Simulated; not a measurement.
A crystal relaxed with r2SCAN in a PAW code has space group P-3m1 (No. 164) and a = 3.006 Å, c = 7.343 Å.

| atom | site | x | y | z |
| --- | --- | --- | --- | --- |
| Mg | 1a | 0.0000 | 0.0000 | 0.0000 |
| Xx | 2d | 0.3333 | 0.6667 | 0.6683 |
| O | 2d | 0.3333 | 0.6667 | 0.1614 |
| O | 1b | 0.0000 | 0.0000 | 0.5000 |

The r2SCAN gap is direct at Γ: 2.62 eV. With HSE06 the gap is 3.76 eV and direct, at Γ. The PBE gap is direct at Γ: 1.97 eV. Meshes: r2SCAN 12×12×4, HSE06 6×6×2, PBE 12×12×4. r2SCAN's ε∞ is 4.1 along x and y, 4.0 along z.

Problem. Which element is Xx?
A. Hg
B. Zn
C. Cd

Solution. B. Xx is Zn: MgZn₂O₃ (P-3m1) from a database of computed structures. Around Mg lie 6 O at 2.10 Å; around Zn lie 6 O at 2.13–2.14 Å; around O lie 3 Mg at 2.10 Å and 3 Zn at 2.14 Å; around O lie 6 Zn at 2.13 Å.

The values are computed, spin-unpolarised, and not measurements.

The meshes of the hybrids are coarse, so their gaps aren't converged to the digits shown.

Time and hardware: 8 timed runs behind this (inputs of 6 atoms) took 1.5 to 82 s of wall time each (median 8.4 s), on 4 threads of Intel Xeon 6975P-C (Granite Rapids). The hosts were shared, and the program was a development build.
